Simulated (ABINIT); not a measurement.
Write the native input for ABINIT 10.8.3 (patched build) that does the following.

```yaml
Task: single point
Functional: PBE
Potentials_or_basis: JTH PAW PBE v2.0
Cutoff: 707 eV
k_mesh: 8 × 8 × 6
Occupations: fermi-dirac, width 0.05 eV
Spin: collinear spin, antiferromagnetic start
Starting_moments: "[0.6, -4.0] μB"
Fine-grid_cutoff: 1306.15 eV
```

The system is MnIr.

```xyz
2
Lattice="2.7259 0.0000 0.0000 0.0000 2.7259 0.0000 0.0000 0.0000 3.6430" Properties=species:S:1:pos:R:3 pbc="T T T"
Ir    0.0000    0.0000    0.0000
Mn    1.3629    1.3629    1.8215
```

One way to write it, as run:

run.abi

```
# Pseudopotentials
pp_dirpath "./"
pseudos "Ir.GGA_PBE-JTH.xml, Mn.GGA_PBE-JTH.xml"

# Structure
acell 3*1.0 Angstrom
rprim
     2.7258966415     0.0000000000     0.0000000000
     0.0000000000     2.7258966415     0.0000000000
     0.0000000000     0.0000000000     3.6430000000
ntypat 2
znucl 77 25
natom 2
typat 1 2
xred
     0.0000000000     0.0000000000     0.0000000000
     0.5000000000     0.5000000000     0.5000000000

# Plane-wave basis
ecut 26.0
pawecutdg 48.0
pawxcdev 0

# k points
kptopt 1
ngkpt 8 8 6
nshiftk 1
shiftk 0.0 0.0 0.0

# Exchange and correlation
ixc 11

# Bands and occupations
nband 21
occopt 3
tsmear 0.05 eV

# Spin
nsppol 2
spinat
     0.0000000000     0.0000000000     0.6000000000
     0.0000000000     0.0000000000    -4.0000000000

# SCF cycle
nstep 100
tolvrs 1.0e-9

# Output
iomode 3
prtwf 0
prteig 0
prtebands 0
prtden 1
prtvha 1
prtvclmb 1
prtpot 1
```

Potentials or basis: JTH PAW PBE v2.0.

The run is started by

```console
$ abinit run.abi > log 2>&1
```

Results of the run:

- Pressure: -10.8 GPa
- Band gap on the k mesh: none (metal or under the smearing width)
- Net moment: -1.46 μB per cell
- Site moments: Ir +0.17; Mn -1.58 μB
- Valence electrons inside the program's atomic spheres: Ir 13.55; Mn 13.20

Caveat: small starting moments can end in a higher magnetic state in this program.

It took 2.3 min on 1 thread of Arm Neoverse V1, with other jobs on the host, peak memory 0.2 GiB.
